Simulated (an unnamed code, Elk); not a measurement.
## Volume dependence in SrTiO3 by APW+lo

```xyz
5
Lattice="3.9050 0.0000 0.0000 0.0000 3.9050 0.0000 0.0000 0.0000 3.9050" Properties=species:S:1:pos:R:3 pbc="T T T"
Sr    0.0000    0.0000    0.0000
Ti    1.9525    1.9525    1.9525
O     0.0000    1.9525    1.9525
O     1.9525    0.0000    1.9525
O     1.9525    1.9525    0.0000
```

Atoms are numbered in the order listed.

The cell is COD entry 7212245, as deposited and not checked against the literature; nothing was relaxed.

Theory: Elk 11.2.3 with local patches, DFT, PBE, all-electron APW+lo, Dirac cores, scalar-relativistic bands.

Numerical set-up: a Γ-centred 6×6×6 k mesh, Fermi–Dirac smearing of 0.0544 eV, R·Kmax = 8 on the mean sphere radius, lmax = 10, no spin polarisation; local orbitals for empty d or f shells were added to the species files; the unnamed code's LAPW agrees with Elk's plain run of this crystal within 0.15 eV in the gap (where the two part, Elk's levels and gaps are left out).

Sphere radii are held at Sr 2.09, Ti 1.92, O 1.44 bohr in all runs.

| run | gap on the k mesh (eV) | sphere charge Sr1 (e) | sphere charge Ti2 (e) | sphere charge O3 (e) | Vzz O3 (10²¹ V/m²) |
| --- | --- | --- | --- | --- | --- |
| V/V(cell) = 0.94 | 1.99 | 35.027 | 19.303 | 6.700 | 0.76 |
| V/V(cell) = 0.96 | 1.95 | 35.020 | 19.279 | 6.689 | 0.97 |
| V/V(cell) = 0.98 | 1.91 | 35.014 | 19.256 | 6.679 | 1.17 |
| V/V(cell) = 0.99 | 1.89 | 35.011 | 19.246 | 6.674 | ? |
| V/V(cell) = 1 | 1.88 | 35.008 | 19.236 | 6.669 | 1.37 |
| V/V(cell) = 1.01 | 1.86 | 35.005 | 19.226 | 6.664 | ? |
| V/V(cell) = 1.02 | 1.84 | 35.003 | 19.216 | 6.659 | 1.56 |
| V/V(cell) = 1.04 | 1.80 | 34.997 | 19.198 | 6.650 | ? |
| V/V(cell) = 1.06 | 1.77 | 34.993 | 19.182 | 6.641 | 1.93 |

Q: Fill in "Vzz O3 (10²¹ V/m²)" for the row "V/V(cell) = 0.99".

A: 1.27.

Q: What belongs in the row "V/V(cell) = 1.01", column "Vzz O3 (10²¹ V/m²)"?

A: 1.47.

Q: What belongs in the row "V/V(cell) = 1.04", column "Vzz O3 (10²¹ V/m²)"?

A: 1.75.

Wall time of the runs with 5 atoms in the input: unnamed code, 46 s. They ran on 2 threads of various Arm Neoverse processors. The hosts were shared with other jobs. The unnamed code was a development build.
